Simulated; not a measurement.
**Property card for MoWSe4**

Computed with DFT PBE+D3(BJ), scalar-relativistic, plane waves, PAW.

Cutoff 420 eV; k points 9×9×2 on the computed 6-atom cell (Γ-centred); Gaussian smearing, width 0.02 eV; no spin polarisation.

The structure is relaxed at this level of theory with its symmetry kept. Whether it is the stable form of this composition wasn't checked.

```cif
data_structure
_symmetry_space_group_name_H-M 'P-6m2'
_symmetry_Int_Tables_number 187
_cell_length_a 3.2778
_cell_length_b 3.2778
_cell_length_c 12.7646
_cell_angle_alpha 90.000
_cell_angle_beta 90.000
_cell_angle_gamma 120.000
_cell_volume 118.77
loop_
_atom_site_label
_atom_site_type_symbol
_atom_site_symmetry_multiplicity
_atom_site_Wyckoff_symbol
_atom_site_fract_x
_atom_site_fract_y
_atom_site_fract_z
_atom_site_occupancy
Mo1 Mo 1 b 0.00000 0.00000 0.50000 1
W1 W 1 c 0.33333 0.66667 0.00000 1
Se1 Se 2 g 0.00000 0.00000 0.13203 1
Se2 Se 2 h 0.33333 0.66667 0.36888 1
```

(1) Kohn–Sham band gap?

(2) Löwdin character of the top 1 eV of the valence band?

(3) Löwdin character of the lowest 1 eV of the conduction band?

(4) Bader charges (e)?

Spin-orbit coupling is left out, which matters for the bands of heavy elements.

A ferromagnetic start lost its moments in a first run, so spin was left out; other magnetic orders weren't tried.

## Answers

(1) 0.80 eV.

(2) Se 4p 36 %, W 5d 31 %, Mo 4d 28 %.

(3) Mo 4d 49 %, Se 4p 27 %, W 5d 18 %.

(4) Mo (1 in the cell) 0.96, W (1 in the cell) 1.07, Se (2 in the cell) -0.53, Se (2 in the cell) -0.48.

The PBE+D3(BJ) single point behind this (6 atoms in its input) took 3.8 min (wall time) on one thread (processor not recorded). The program was a development build.
